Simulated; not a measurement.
# KAlH₄: a ladder of calculations

Cell of run 1: a COD entry (perhaps calculated rather than measured), taken as it stands.

Space group Pnma (No. 62); a = 9.0090, b = 5.7670, c = 7.3990 Å.

```csv
site,Wyckoff,site symmetry,x,y,z
K,4c,.m.,0.1778,0.2500,0.1621
Al,4c,.m.,0.5663,0.2500,0.8184
H9,8d,1,0.4194,0.9810,0.3127
H17,4c,.m.,0.7055,0.2500,0.9623
H21,4c,.m.,0.4034,0.2500,0.9184
```

One atom of each set is listed.

Relaxed positions (PBE, cell held):

K (0.1784, 0.2500, 0.1611)
Al (0.5658, 0.2500, 0.8203)
H9 (0.4203, 0.9793, 0.3099)
H17 (0.7038, 0.2500, 0.9633)
H21 (0.4043, 0.2500, 0.9201)

All runs are DFT with the program (plane waves and PAW, scalar-relativistic unless spin–orbit coupling is named, Γ-centred meshes, Fermi–Dirac smearing where given) in this cell.

Run 1: PBE, atoms as given; 420 eV, 3×5×4 k-points, smearing 0.02 eV.
Run 2: PBE, atoms relaxed; 420 eV, 3×5×4 k-points, smearing 0.02 eV.
Run 3: r2SCAN, at the relaxed atoms; 500 eV, 3×5×4 k-points, smearing 0.02 eV.

```
run   K V_zz (η)   Al V_zz (η)  H9 V_zz (η)  H17 V_zz (η)  H21 V_zz (η)
  1  0.54 (0.78)  -0.49 (0.40)  0.79 (0.04)   0.83 (0.03)   0.92 (0.01)
  2  0.56 (0.75)  -0.49 (0.48)  0.83 (0.04)   0.88 (0.03)   0.97 (0.01)
  3            ?             ?            ?             ?             ?
```

V_zz in 10²¹ V/m².

Problem. Estimate the row of run 3.

Solution. K: 0.62 (0.79); Al: -0.47 (0.46); H9: 0.83 (0.04); H17: 0.87 (0.03); H21: 0.97 (0.00). It lies nearest to run 2, from whose tensors on these sites it differs by 0.08 at most (largest principal value of the difference, on K). Taken one at a time, the functional (r2SCAN with its higher cutoff) moves the tensors on these sites by up to 0.08 (largest principal value of the change, on K), the positions of the atoms (as given or relaxed) by 0.06 (K).

With these PAW files V_zz is typically within 2 to 3 % of all-electron values, but misses above 10 % occur on Al.

Timing: 3 timed runs behind this (inputs of 24 atoms) needed 36 to 83 s of wall time each, on one thread of Arm Neoverse V1. Launch command: `dft run input.yaml --threads 1 --pin off --max-ram 2560MiB --backend cpu --events-out ev --progress --plain --runs-dir out`. The hosts were shared, so the times are rough. The program was a development build.
